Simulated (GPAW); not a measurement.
# KCl (Sylvite) (Fm-3m) in GPAW: further runs

One crystal, KCl (Sylvite), is run at these levels: PBEsol, PBEsol+D3, PBEsol+D3(BJ); tasks: relaxation of cell and atoms.

Everything below comes from runs of GPAW 26.7.0. Logs are shortened: lines on timing, memory, paths and dates and some standing lists are left out, and cuts for length are marked. The log counts tension as positive stress, the text compression.

## (1) The structure

Symmetry: Fm-3m, No. 225, cubic system. The conventional cell has a = 6.293 Å, b = 6.293 Å, c = 6.293 Å, α = 90.00°, β = 90.00°, γ = 90.00°. K (site symmetry m-3m) is surrounded by 6 Cl at 3.15 Å. Cl (site symmetry m-3m) is surrounded by 6 K at 3.15 Å.

## (2) Relaxation of cell and atoms, PBEsol

run.py

```python
from ase import Atoms
from ase.filters import FrechetCellFilter
from ase.io import write
from ase.optimize import BFGS
from gpaw import GPAW, PW, setup_paths

setup_paths.insert(0, '.')

atoms = Atoms(['K', 'Cl'],
              cell=[[0.0, 3.14647, 3.14647],
                    [3.14647, 0.0, 3.14647],
                    [3.14647, 3.14647, 0.0]],
              scaled_positions=[[0.0, 0.0, 0.0],
                                [0.5, 0.5, 0.5]],
              pbc=True)

calc = GPAW(mode=PW(600),
            xc='PBEsol',
            kpts={'size': (7, 7, 7), 'gamma': True},
            occupations={'name': 'fermi-dirac', 'width': 0.05},
            nbands=16,
            convergence={'density': 1e-05, 'forces': 0.0001},
            maxiter=150,
            txt='gpaw.txt')
atoms.calc = calc
opt = BFGS(FrechetCellFilter(atoms), trajectory='relax.traj', logfile='-')
done = opt.run(fmax=0.02, steps=60)
calc.write('gs.gpw')
write('result.traj', atoms)
print('Converged:', done)
print('Cell:', atoms.cell.cellpar().round(4))
print('Volume:', round(atoms.get_volume(), 4))
print(atoms.get_scaled_positions().round(5))
```

Potentials or basis: PAW data sets generated in the run's folder for this functional, pw.

Command:

```bash
gpaw-setup -f PBEsol Cl K
OMP_NUM_THREADS=1 python run.py
```

gpaw.txt:

```text
__  _  _
 | _ |_)|_||  |
 |__||  | ||/\| - 26.7.0

Input parameters:
  mode=PW(ecut=600.0),
  convergence={'density': 1e-05, 'forces': 0.0001},
  kpts=MonkhorstPack(size=(7, 7, 7), gamma=True),
  maxiter=150,
  nbands=16,
  occupations=Occupations(name='fermi-dirac', width=0.05),
  xc=XC(name='PBEsol')

Diagonalizing LCAO Hamiltonian
Converting LCAO to pw mode

                 Cl

       K

Atoms  # Å, Bohr magnetons
|   | symbol |        x |        y |        z |    initial magnetic moments |
|---|--------|----------|----------|----------|-----------------------------|
| 0 |      K | 0.000000 | 0.000000 | 0.000000 | ( 0.0000,  0.0000,  0.0000) |
| 1 |     Cl | 3.146470 | 3.146470 | 3.146470 | ( 0.0000,  0.0000,  0.0000) |

Unit cell  # Å
| periodic |        x |        y |        z |  lengths |    angles |
|----------|----------|----------|----------|----------|-----------|
|      yes | 0.000000 | 3.146470 | 3.146470 | 4.449781 | 60.000000 |
|      yes | 3.146470 | 0.000000 | 3.146470 | 4.449781 | 60.000000 |
|      yes | 3.146470 | 3.146470 | 0.000000 | 4.449781 | 60.000000 |

Number of symmetries: 48
Symmetry operations  # r_c * U_cc + t_c -> r_c
|    | kind |            matrix            |
|----|------|------------------------------|
|  0 |  σ   |  1, 0, 0,  1, 0,-1,  1,-1, 0 |
|  1 |  C2  |  1, 0, 0,  1,-1, 0,  1, 0,-1 |
|  2 |  E   |  1, 0, 0,  0, 1, 0,  0, 0, 1 |
|  3 |  σ   |  1, 0, 0,  0, 0, 1,  0, 1, 0 |
|  4 |  C4  |  1, 0,-1,  1, 0, 0,  1,-1, 0 |
|  5 |  S6  |  1, 0,-1,  1,-1, 0,  1, 0, 0 |
|  6 |  σ   |  1, 0,-1,  0, 1,-1,  0, 0,-1 |
|  7 |  C3  |  1, 0,-1,  0, 0,-1,  0, 1,-1 |
|  8 |  S6  |  1,-1, 0,  1, 0, 0,  1, 0,-1 |
|  9 |  C4  |  1,-1, 0,  1, 0,-1,  1, 0, 0 |
| 10 |  C3  |  1,-1, 0,  0,-1, 1,  0,-1, 0 |
| 11 |  σ   |  1,-1, 0,  0,-1, 0,  0,-1, 1 |
| 12 |  σ   |  0, 1, 0,  1, 0, 0,  0, 0, 1 |
| 13 |  C4  |  0, 1, 0,  0, 1,-1, -1, 1, 0 |
| 14 |  C3  |  0, 1, 0,  0, 0, 1,  1, 0, 0 |
| 15 |  S6  |  0, 1, 0, -1, 1, 0,  0, 1,-1 |
| 16 |  C2  |  0, 1,-1,  1, 0,-1,  0, 0,-1 |
| 17 |  σ   |  0, 1,-1,  0, 1, 0, -1, 1, 0 |
| 18 |  S4  |  0, 1,-1,  0, 0,-1,  1, 0,-1 |
| 19 |  C4  |  0, 1,-1, -1, 1, 0,  0, 1, 0 |
| 20 |  C3  |  0, 0, 1,  1, 0, 0,  0, 1, 0 |
| 21 |  σ   |  0, 0, 1,  0, 1, 0,  1, 0, 0 |
| 22 |  S6  |  0, 0, 1,  0,-1, 1, -1, 0, 1 |
| 23 |  C4  |  0, 0, 1, -1, 0, 1,  0,-1, 1 |
| 24 |  S4  |  0, 0,-1,  1, 0,-1,  0, 1,-1 |
| 25 |  C3  |  0, 0,-1,  0, 1,-1,  1, 0,-1 |
| 26 |  C2  |  0, 0,-1,  0,-1, 0, -1, 0, 0 |
| 27 |  S6  |  0, 0,-1, -1, 0, 0,  0,-1, 0 |
| 28 |  S4  |  0,-1, 1,  1,-1, 0,  0,-1, 0 |
| 29 |  C4  |  0,-1, 1,  0, 0, 1, -1, 0, 1 |
| 30 |  C2  |  0,-1, 1,  0,-1, 0,  1,-1, 0 |
| 31 |  σ   |  0,-1, 1, -1, 0, 1,  0, 0, 1 |
| 32 |  C3  |  0,-1, 0,  1,-1, 0,  0,-1, 1 |
| 33 |  S6  |  0,-1, 0,  0, 0,-1, -1, 0, 0 |
[... 181 lines left out ...]
|------------|---------------|-----------|
|          0 |       -27.415 |     2.000 |
|          1 |       -12.484 |     2.000 |
|          2 |       -10.976 |     2.000 |
|          3 |       -10.976 |     2.000 |
|          4 |       -10.976 |     2.000 |
|          5 |        -0.395 |     2.000 |
[... 8 lines left out ...]
|         14 |        12.350 |     0.000 |
|         15 |        15.711 |     0.000 |

Gap: 5.029 eV
Transition (v -> c):
  (s=0, k=0, n=7, [0.00, 0.00, 0.00]) -> (s=0, k=0, n=8, [0.00, 0.00, 0.00])
No difference between direct/indirect transitions

Stress tensor  # eV/Ang^3
|         x |         y |         z |
|-----------|-----------|-----------|
|  0.003011 | -0.000000 | -0.000000 |
| -0.000000 |  0.003011 | -0.000000 |
| -0.000000 | -0.000000 |  0.003011 |

Forces  # eV/Ang
|       x |        y |        z |
|---------|----------|----------|
| 0.00000 | -0.00000 | -0.00000 |  # K    0
| 0.00000 |  0.00000 |  0.00000 |  # Cl   1

Interpolating wave functions to new cell

                 Cl

       K

Atoms  # Å, Bohr magnetons
|   | symbol |        x |         y |         z |    initial magnetic moments |
|---|--------|----------|-----------|-----------|-----------------------------|
| 0 |      K | 0.000000 | -0.000000 | -0.000000 | ( 0.0000,  0.0000,  0.0000) |
| 1 |     Cl | 3.144363 |  3.144363 |  3.144363 | ( 0.0000,  0.0000,  0.0000) |

Unit cell  # Å
| periodic |         x |         y |        z |  lengths |    angles |
|----------|-----------|-----------|----------|----------|-----------|
|      yes | -0.000000 |  3.144363 | 3.144363 | 4.446801 | 60.000000 |
|      yes |  3.144363 | -0.000000 | 3.144363 | 4.446801 | 60.000000 |
|      yes |  3.144363 |  3.144363 | 0.000000 | 4.446801 | 60.000000 |

Number of symmetries: 48
Symmetry operations  # r_c * U_cc + t_c -> r_c
|    | kind |            matrix            |
|----|------|------------------------------|
|  0 |  σ   |  1, 0, 0,  1, 0,-1,  1,-1, 0 |
|  1 |  C2  |  1, 0, 0,  1,-1, 0,  1, 0,-1 |
|  2 |  E   |  1, 0, 0,  0, 1, 0,  0, 0, 1 |
|  3 |  σ   |  1, 0, 0,  0, 0, 1,  0, 1, 0 |
|  4 |  C4  |  1, 0,-1,  1, 0, 0,  1,-1, 0 |
|  5 |  S6  |  1, 0,-1,  1,-1, 0,  1, 0, 0 |
|  6 |  σ   |  1, 0,-1,  0, 1,-1,  0, 0,-1 |
|  7 |  C3  |  1, 0,-1,  0, 0,-1,  0, 1,-1 |
|  8 |  S6  |  1,-1, 0,  1, 0, 0,  1, 0,-1 |
|  9 |  C4  |  1,-1, 0,  1, 0,-1,  1, 0, 0 |
| 10 |  C3  |  1,-1, 0,  0,-1, 1,  0,-1, 0 |
| 11 |  σ   |  1,-1, 0,  0,-1, 0,  0,-1, 1 |
| 12 |  σ   |  0, 1, 0,  1, 0, 0,  0, 0, 1 |
| 13 |  C4  |  0, 1, 0,  0, 1,-1, -1, 1, 0 |
| 14 |  C3  |  0, 1, 0,  0, 0, 1,  1, 0, 0 |
| 15 |  S6  |  0, 1, 0, -1, 1, 0,  0, 1,-1 |
| 16 |  C2  |  0, 1,-1,  1, 0,-1,  0, 0,-1 |
| 17 |  σ   |  0, 1,-1,  0, 1, 0, -1, 1, 0 |
| 18 |  S4  |  0, 1,-1,  0, 0,-1,  1, 0,-1 |
| 19 |  C4  |  0, 1,-1, -1, 1, 0,  0, 1, 0 |
| 20 |  C3  |  0, 0, 1,  1, 0, 0,  0, 1, 0 |
| 21 |  σ   |  0, 0, 1,  0, 1, 0,  1, 0, 0 |
| 22 |  S6  |  0, 0, 1,  0,-1, 1, -1, 0, 1 |
| 23 |  C4  |  0, 0, 1, -1, 0, 1,  0,-1, 1 |
| 24 |  S4  |  0, 0,-1,  1, 0,-1,  0, 1,-1 |
| 25 |  C3  |  0, 0,-1,  0, 1,-1,  1, 0,-1 |
| 26 |  C2  |  0, 0,-1,  0,-1, 0, -1, 0, 0 |
| 27 |  S6  |  0, 0,-1, -1, 0, 0,  0,-1, 0 |
| 28 |  S4  |  0,-1, 1,  1,-1, 0,  0,-1, 0 |
| 29 |  C4  |  0,-1, 1,  0, 0, 1, -1, 0, 1 |
| 30 |  C2  |  0,-1, 1,  0,-1, 0,  1,-1, 0 |
| 31 |  σ   |  0,-1, 1, -1, 0, 1,  0, 0, 1 |
| 32 |  C3  |  0,-1, 0,  1,-1, 0,  0,-1, 1 |
| 33 |  S6  |  0,-1, 0,  0, 0,-1, -1, 0, 0 |
[... 179 lines left out ...]
|------------|---------------|-----------|
|          0 |       -27.399 |     2.000 |
|          1 |       -12.475 |     2.000 |
|          2 |       -10.960 |     2.000 |
|          3 |       -10.960 |     2.000 |
|          4 |       -10.960 |     2.000 |
|          5 |        -0.384 |     2.000 |
[... 8 lines left out ...]
|         14 |        12.368 |     0.000 |
|         15 |        15.582 |     0.000 |

Gap: 5.036 eV
Transition (v -> c):
  (s=0, k=0, n=7, [0.00, 0.00, 0.00]) -> (s=0, k=0, n=8, [0.00, 0.00, 0.00])
No difference between direct/indirect transitions

Stress tensor  # eV/Ang^3
|         x |         y |         z |
|-----------|-----------|-----------|
|  0.002808 | -0.000000 |  0.000000 |
| -0.000000 |  0.002808 | -0.000000 |
|  0.000000 | -0.000000 |  0.002808 |

Forces  # eV/Ang
|        x |        y |       z |
|----------|----------|---------|
| -0.00000 | -0.00000 | 0.00000 |  # K    0
| -0.00000 | -0.00000 | 0.00000 |  # Cl   1

Interpolating wave functions to new cell

                Cl

       K

Atoms  # Å, Bohr magnetons
|   | symbol |         x |         y |         z |    initial magnetic moments |
|---|--------|-----------|-----------|-----------|-----------------------------|
| 0 |      K | -0.000000 | -0.000000 | -0.000000 | ( 0.0000,  0.0000,  0.0000) |
| 1 |     Cl |  3.116080 |  3.116080 |  3.116080 | ( 0.0000,  0.0000,  0.0000) |

Unit cell  # Å
| periodic |        x |        y |         z |  lengths |    angles |
|----------|----------|----------|-----------|----------|-----------|
|      yes | 0.000000 | 3.116080 |  3.116080 | 4.406802 | 60.000000 |
|      yes | 3.116080 | 0.000000 |  3.116080 | 4.406802 | 60.000000 |
|      yes | 3.116080 | 3.116080 | -0.000000 | 4.406802 | 60.000000 |

Number of symmetries: 48
Symmetry operations  # r_c * U_cc + t_c -> r_c
|    | kind |            matrix            |
|----|------|------------------------------|
|  0 |  σ   |  1, 0, 0,  1, 0,-1,  1,-1, 0 |
|  1 |  C2  |  1, 0, 0,  1,-1, 0,  1, 0,-1 |
|  2 |  E   |  1, 0, 0,  0, 1, 0,  0, 0, 1 |
|  3 |  σ   |  1, 0, 0,  0, 0, 1,  0, 1, 0 |
|  4 |  C4  |  1, 0,-1,  1, 0, 0,  1,-1, 0 |
|  5 |  S6  |  1, 0,-1,  1,-1, 0,  1, 0, 0 |
|  6 |  σ   |  1, 0,-1,  0, 1,-1,  0, 0,-1 |
|  7 |  C3  |  1, 0,-1,  0, 0,-1,  0, 1,-1 |
|  8 |  S6  |  1,-1, 0,  1, 0, 0,  1, 0,-1 |
|  9 |  C4  |  1,-1, 0,  1, 0,-1,  1, 0, 0 |
| 10 |  C3  |  1,-1, 0,  0,-1, 1,  0,-1, 0 |
| 11 |  σ   |  1,-1, 0,  0,-1, 0,  0,-1, 1 |
| 12 |  σ   |  0, 1, 0,  1, 0, 0,  0, 0, 1 |
| 13 |  C4  |  0, 1, 0,  0, 1,-1, -1, 1, 0 |
| 14 |  C3  |  0, 1, 0,  0, 0, 1,  1, 0, 0 |
| 15 |  S6  |  0, 1, 0, -1, 1, 0,  0, 1,-1 |
| 16 |  C2  |  0, 1,-1,  1, 0,-1,  0, 0,-1 |
| 17 |  σ   |  0, 1,-1,  0, 1, 0, -1, 1, 0 |
| 18 |  S4  |  0, 1,-1,  0, 0,-1,  1, 0,-1 |
| 19 |  C4  |  0, 1,-1, -1, 1, 0,  0, 1, 0 |
| 20 |  C3  |  0, 0, 1,  1, 0, 0,  0, 1, 0 |
| 21 |  σ   |  0, 0, 1,  0, 1, 0,  1, 0, 0 |
| 22 |  S6  |  0, 0, 1,  0,-1, 1, -1, 0, 1 |
| 23 |  C4  |  0, 0, 1, -1, 0, 1,  0,-1, 1 |
| 24 |  S4  |  0, 0,-1,  1, 0,-1,  0, 1,-1 |
| 25 |  C3  |  0, 0,-1,  0, 1,-1,  1, 0,-1 |
| 26 |  C2  |  0, 0,-1,  0,-1, 0, -1, 0, 0 |
| 27 |  S6  |  0, 0,-1, -1, 0, 0,  0,-1, 0 |
| 28 |  S4  |  0,-1, 1,  1,-1, 0,  0,-1, 0 |
| 29 |  C4  |  0,-1, 1,  0, 0, 1, -1, 0, 1 |
| 30 |  C2  |  0,-1, 1,  0,-1, 0,  1,-1, 0 |
| 31 |  σ   |  0,-1, 1, -1, 0, 1,  0, 0, 1 |
| 32 |  C3  |  0,-1, 0,  1,-1, 0,  0,-1, 1 |
| 33 |  S6  |  0,-1, 0,  0, 0,-1, -1, 0, 0 |
[... 180 lines left out ...]
|------------|---------------|-----------|
|          0 |       -27.184 |     2.000 |
|          1 |       -12.356 |     2.000 |
|          2 |       -10.746 |     2.000 |
|          3 |       -10.746 |     2.000 |
|          4 |       -10.746 |     2.000 |
|          5 |        -0.233 |     2.000 |
[... 8 lines left out ...]
|         14 |        12.606 |     0.000 |
|         15 |        15.902 |     0.000 |

Gap: 5.123 eV
Transition (v -> c):
  (s=0, k=0, n=7, [0.00, 0.00, 0.00]) -> (s=0, k=0, n=8, [0.00, 0.00, 0.00])
No difference between direct/indirect transitions

Stress tensor  # eV/Ang^3
|         x |         y |         z |
|-----------|-----------|-----------|
| -0.000181 |  0.000000 |  0.000000 |
|  0.000000 | -0.000181 |  0.000000 |
|  0.000000 |  0.000000 | -0.000181 |

Forces  # eV/Ang
|        x |       y |        z |
|----------|---------|----------|
| -0.00000 | 0.00000 |  0.00000 |  # K    0
|  0.00000 | 0.00000 | -0.00000 |  # Cl   1

# Writing to gs.gpw (mode='')
```

Wall time 22 s (1 thread of Intel Xeon 6975P-C (Granite Rapids), shared host); peak memory 0.18 GiB.

Results:

| Item | Value |
| --- | --- |
| Free energy | -7.1913 eV |
| Relaxed volume | 30.26 Å³/atom |
| Relaxed cell | a = 4.407 Å, b = 4.407 Å, c = 4.407 Å, α = 60.00°, β = 60.00°, γ = 60.00° |
| Space group after relaxing (to 0.05 Å) | Fm-3m (No. 225) |
| Energy gained by relaxing | 1.0 meV/atom |
| Ionic steps | 3 |
| Pressure after relaxing | 0.0 GPa |
| Band gap on the k mesh | 5.12 eV, direct |

The path:
```csv
step,energy change (eV),largest force (eV/Å),pressure (GPa),volume (Å³)
1,0.0000,0.0000,-0.48,62.30
2,-0.0003,0.0000,-0.45,62.18
3,-0.0020,0.0000,0.03,60.51
```

Final structure:
```
CELL_PARAMETERS angstrom
0.00000 3.11608 3.11608
3.11608 0.00000 3.11608
3.11608 3.11608 0.00000
ATOMIC_POSITIONS crystal
K 0.00000 0.00000 0.00000
Cl 0.50000 0.50000 0.50000
```

Levels at points of the mesh, in eV from the valence-band top:
| k point | band 4 | band 5 | band 6 | band 7 | band 8 | band 9 | band 10 | band 11 | band 12 |
| --- | --- | --- | --- | --- | --- | --- | --- | --- | --- |
| (0.00, 0.00, 0.00) | -10.51 | -10.51 | 0.00 | 0.00 | 0.00 | 5.12 | 8.28 | 8.28 | 8.28 |

Caveat: the real-space grid changes only in steps as the cell moves; an odd mesh through Γ misses points on the zone boundary, where band edges often lie.

(Part 1 of 2 ends here.)
